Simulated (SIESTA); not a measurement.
MoN2 under changes of volume

One of the cells (12.945 Å³/atom); the others are scaled copies at fixed shape and fractional positions:

```
Mo N
1.0
     5.36471   -1.86900    0.00000
     5.36471    1.86900    0.00000
    -1.58576    0.00000    3.87321
Mo N
2 4
Direct
  0.61685 0.61685 0.30784
  0.38315 0.38315 0.69216
  0.58500 0.58500 0.84491
  0.41501 0.41501 0.15509
  0.83340 0.83340 0.55653
  0.16659 0.16659 0.44347
```

The cell comes from a database or a generator and needn't be the stable form of this composition.

* Program: SIESTA 5.4.2
* Functional: LDA
* Potentials or basis: PseudoDojo 0.4 standard (LDA files)
* Basis: DZP (energy shift 0.003 Ry; two zetas on semicore shells)
* Grid cutoff: 800 Ry
* Energy shift: 0.003 Ry
* k mesh: 6 × 6 × 5
* Occupations: fermi-dirac, width 0.05 eV
* Spin: no spin polarisation

| volume (Å³/atom) | energy over the lowest point (meV/atom) | pressure (GPa) | largest force (eV/Å) |
| --- | --- | --- | --- |
| 12.168 | 10.79 | 9.0 | 1.379 |
| 12.427 | 0.96 | 3.2 | 0.929 |
| 12.686 | 0.00 | -2.0 | 0.511 |
| 12.945 | 7.01 | -6.6 | 0.261 |
| 13.204 | ? | ? | ? |
| 13.463 | 41.63 | -14.5 | 0.603 |
| 13.722 | 67.87 | -17.9 | 0.918 |

Task: What does the run at 13.204 Å³/atom give?

Result: Energy over the lowest point 21.13 meV/atom; pressure -10.8 GPa; largest force 0.353 eV/Å.

Worked out: A Birch-Murnaghan fit of order 3 (a polynomial in V^(-2/3)) to the other rows has its minimum at 12.58 Å³/atom with B0 = V·E''(V) = 249 GPa and B' = 4.3 at fixed shape and positions, which overstates the stiffness. It gives 21.13 meV/atom at 13.204 Å³/atom, against the run's 21.13, and -dE/dV = -10.8 GPa, against -10.8.

Energies are extrapolated to zero smearing.

Caveats: the basis of atomic orbitals isn't converged, which shifts pressures, moduli and gaps; forces of over 1 eV/Å show positions far from the minimum, so gaps and moduli don't describe the material at rest (some runs).

Timing: 7 timed runs behind this (LDA single point; inputs of 6 atoms) took 2.6 to 4.3 min of wall time each (median 3.1 min), on one thread of Intel Xeon 6975P-C (Granite Rapids). Launch command of the longest: `siesta MoN2.fdf > MoN2.out 2>&1`. The hosts were shared, so the times are rough.
